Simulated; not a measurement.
A relaxed cell of GePd is given with its symmetry left out. The cell was found from a structure generator's guess, not taken from experiment.

Method: DFT PBE, scalar-relativistic, plane waves, PAW. Cutoff 420 eV, Γ-centred mesh, Gaussian smearing, no spin polarisation.

```xyz
2
Lattice="0.0000 2.6073 2.6073 2.6073 0.0000 2.6073 2.6073 2.6073 0.0000" Properties=species:S:1:pos:R:3 pbc="T T T"
Ge    2.6073    2.6073    2.6073
Pd    0.0000    0.0000    0.0000
```

Energies over the elements count from the elements' standard structures at the same level, with no fitted energy shifts.

(1) Find its symmetry and describe it.

(2) What is its formation energy per atom?

(3) Is it a metal?

(4) From what recipe could a structure generator have reached it?

Answers

(1) Fm-3m (No. 225), the rock salt type. Conventional cell: a = 5.215 Å. Ge has 6 Pd at 2.61 Å; around Pd lie 6 Ge at 2.61 Å.

(2) −0.12 eV/atom.

(3) Yes, bands cross the Fermi level on the 18×18×18 mesh.

(4) One such recipe: species swapped into a database cell of WN (Fm-3m, No. 225). Other recipes can lead to the same cell.

The last run used an 18×18×18 mesh for its 2-atom cell and Gaussian smearing of 0.10 eV. Symmetry constrained the relaxation, so the result can be a saddle point. Another cell of GePd relaxed alike, in Pnma (a cell as deposited in COD), lies 0.34 eV/atom lower, so this cell isn't the stable form at this level.

Wall-clock times, where recorded: PBE single point (2 runs, 2 atoms), 1.2 to 3.9 s each; PBE cell relaxation (3 runs, 2 to 8 atoms), 9.8 s to 4.5 min each. They ran on one thread of Intel Xeon Platinum 8259CL (Skylake/Cascade Lake). The times give a sense of scale, and aren't a controlled comparison. The hosts were shared, so the times are rough. The program was a development build.
